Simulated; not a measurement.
**SiO2, one structure, two calculations**

Cell: an entry of the Crystallography Open Database (COD), ions relaxed with PBE at fixed cell.

Space group P3_121 (No. 152); a = 4.7750, c = 5.3046 Å, γ = 120.00°.

| site | Wyckoff | site symmetry | x | y | z |
| --- | --- | --- | --- | --- | --- |
| Si | 3b | .2. | 0.4551 | 0.0000 | 0.8333 |
| O | 6c | 1 | 0.4031 | 0.2910 | 0.7335 |

One atom of each set is listed.

First run. Computed with an electronic-structure code: DFT, PBE, plane waves and PAW, scalar-relativistic, 420 eV cutoff, Γ-centred 7×7×6 k-points, Fermi–Dirac smearing 0.02 eV.

```csv
site,V_zz (10²¹ V/m²),η
Si,-0.57,0.59
O,8.73,0.34
```

Second run. The same atoms and settings, except that the functional is r2SCAN and the cutoff is 500 eV.

(1) What does the second run give?

Results:

(1) 

```json
{"site": "Si", "V_zz": "-0.57", "η": "0.54", "change of V_zz": "0.00"}
{"site": "O", "V_zz": "8.61", "η": "0.34", "change of V_zz": "-0.12"}
```

The largest change of V_zz is on O, from 8.73 to 8.61. In per cent, |V_zz| changes by 0 on Si, -1 on O (all sites that start above 0.5).

The cell is 7 % smaller than that of α-quartz at ambient conditions, so the entry probably stands for a crystal under pressure.
For the first run: At this cell the PBE pressure is 6 GPa, so with PBE the cell would grow if it were relaxed.
For the second run: The largest force is 0.3 eV/Å, so the atoms aren't at the calculated equilibrium and relaxing them would move these values.

Of two timed runs behind this (inputs of 9 atoms), the shorter took 6.2 s of wall time and the longer 13 s, on 4 threads of Intel Xeon Platinum 8488C (Sapphire Rapids). Launch command: `dft run input.yaml --threads 4 --pin off --max-ram 8192MiB --backend cpu --events-out ev --progress --plain --runs-dir out`. The hosts were shared, and the program was a development build.
